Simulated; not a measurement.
CdTe: the change of largest V_zz and pressure with volume scale

Results calculated with an electronic-structure code, not measured. Periodic Kohn-Sham DFT of a crystal at fixed atoms, scaled to volume_scale times the given cell; pressure positive in compression, energy less spherical unpolarised free atoms, largest_vzz the field gradient of largest size among the nuclei.

The cell before it is scaled or strained (space group P6_3mc, No. 186):
```
cell vectors (Å)
   4.6333     0.0000     0.0000
  -2.3166     4.0125     0.0000
   0.0000     0.0000     7.6024
atoms (fractions of the cell vectors)
Cd  0.33333  0.66667  0.00036
Cd  0.66667  0.33333  0.50036
Te  0.33333  0.66667  0.37464
Te  0.66667  0.33333  0.87464
```

Settings of every row: method frozen-core PAW; functional PBEsol; relativity scalar; k mesh 8x8x4; filling fermi-dirac; smearing width 0.01 eV; wave cutoff 420 eV; paw set soft_2.

Atom start moment: 0 on all atoms.

Limits: PAW files made with PBE; field gradient without spin-orbit coupling on heavy atoms; no spin-orbit coupling on heavy atoms; the cell comes from a prototype or a list of computed structures and needn't be the stable phase.

| row | volume scale | V (Å³/atom) | largest V_zz (1e21 V/m^2) | pressure (GPa) |
| --- | --- | --- | --- | --- |
| 1 | 0.94 | 33.214 | ? | ? |
| 2 | 0.96 | 33.921 | 0.885 | 0.312 |
| 3 | 0.98 | 34.628 | 0.854 | -0.525 |
| 4 | 0.99 | 34.981 | 0.842 | -0.907 |
| 5 | 1 | 35.334 | 0.828 | -1.267 |
| 6 | 1.01 | 35.688 | 0.813 | -1.606 |
| 7 | 1.02 | 36.041 | 0.8 | -1.926 |

Question: what largest V_zz and pressure should row 1 give?

Worked fit of largest V_zz. Take t = volume scale − 0.99. The shown rows have t = -0.03, -0.01, 0, 0.01, 0.02, 0.03. Their means are 0.0033333 and 0.837 1e21 V/m^2; the sums about the means are S_tt = 0.002333 and S_ty = -0.00329, whose ratio is the slope. Least squares give largest V_zz = 0.8417 − 1.41 × t 1e21 V/m^2. The rows lie off it by 0.001, -0.002, 0.000, 0.000, -0.001, 0.001. The withheld row has t = -0.05, so the fit gives 0.8417 − 1.41 × (-0.05) = 0.912 1e21 V/m^2.

The calculation gave 0.915 1e21 V/m^2. The fit lies 0.003 1e21 V/m^2 (2.6 % of the column's range) below it; its largest miss of a shown row is 0.002 1e21 V/m^2. This row lies beyond the range of the fit.

Worked fit of pressure. Take u = (V_r/V)^(2/3) − 1 with V_r = 35.157 Å³ an atom, which is twice the finite (Eulerian) strain; such expansions in the strain, on which the Birch-Murnaghan equation of state is built, carry the rest volume and the bulk modulus. The shown rows have u = 0.02415, 0.01016, 0.00335, -0.00334, -0.00994, -0.01642. Least squares give pressure = −1.0892 + 53.8 × u + 174.52 × u² GPa; a straight line predicts inner rows, each left out in turn, worse (root mean square 0.029 against 0.00061 GPa). The rows lie off it by 0.000, 0.000, 0.000, 0.000, 0.001, 0.000. The pressure vanishes at u = 0.0191, or V = 34.17 Å³ an atom, and there the bulk modulus at fixed shape and fractions is B = −V dP/dV = (2/3)(1 + u) dP/du = 41.1 GPa. Letting shape and atoms relax would as a rule lower it, by much in layered, chain or molecular crystals. The withheld row has u = 0.03863, so the fit gives −1.0892 + 53.8 × (0.03863) + 174.52 × (0.03863)² = 1.250 GPa.

The calculation gave 1.255 GPa. The fit lies 0.005 GPa (0.16 % of the column's range) below it; its largest miss of a shown row is 0.001 GPa. This row lies beyond the range of the fit.

Run times: 7 timed runs behind this (inputs of 4 atoms) took 5 to 81 s of wall time each (median 20 s), on one thread of various AMD EPYC and Arm Neoverse processors. Launch command: `dft run input.yaml --threads 1 --pin off --max-ram 6144MiB --backend cpu --events-out ev --progress --plain --runs-dir out`. The hosts were shared, and the program was a development build.
